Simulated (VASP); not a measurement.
# GaAs: relaxation by Newton steps on RPA forces

GaAs, P1 (no. 1), 2 atoms in the cell. PBE, RPA forces; PAW potentials As_GW, Ga_d_GW (PBE set).

DAMP_NEWTON: 0.5.

## Input

INCAR:
```
SYSTEM = GaAs
ISMEAR = 0 ; SIGMA = 0.05
EDIFF = 1E-8 ; PREC = Accurate
LASPH = .True. ; LREAL = .False.
LCHARG = .False. ; ENCUT = 450
GGA = PE ; ALGO = RPAR
LRPAFORCE = .True. ; LFOCKSTD = .True.
NOMEGA = 8 ; ISIF = 0
LOPTICS = .True. ; PRECFOCK = Normal
LWAVE = .False. ; MAXMEM = 3500
DAMP_NEWTON = 0.5
```

KPOINTS:
```
k-points
0
Gamma
  2 2 2
```

POSCAR.step1:
```
GaAs
1.0
    0.0000000000      2.8268500000      2.8268500000
    2.8268500000      0.0000000000      2.8268500000
    2.8268500000      2.8268500000      0.0000000000
As Ga
1 1
Direct
    0.7707800000      0.7617860000      0.7623140000
    0.0123820000      0.0006490000      0.0077870000
```

Commands (each step's output is kept before the next begins):
```
cat potpaw_PBE.64/As_GW/POTCAR potpaw_PBE.64/Ga_d_GW/POTCAR > POTCAR
cp POSCAR.step1 POSCAR
mpirun -np 8 vasp_std > vasp.out
cp CONTCAR POSCAR
rm WAVECAR CHG WAVEDER
mpirun -np 8 vasp_std > vasp.out
cp CONTCAR POSCAR
rm WAVECAR CHG WAVEDER
mpirun -np 8 vasp_std > vasp.out
cp CONTCAR POSCAR
rm WAVECAR CHG WAVEDER
mpirun -np 8 vasp_std > vasp.out
```

## Result

Largest RPA force by step (eV/Å):

| Step | Force |
|---|---|
| 1 | 1.05 |
| 2 | 0.491 |
| 3 | 0.237 |
| 4 | 0.114 |

VASP 6.6.1 took 1051 s on 8 cores (Intel Xeon Platinum 8488C (Sapphire Rapids)), a shared host.
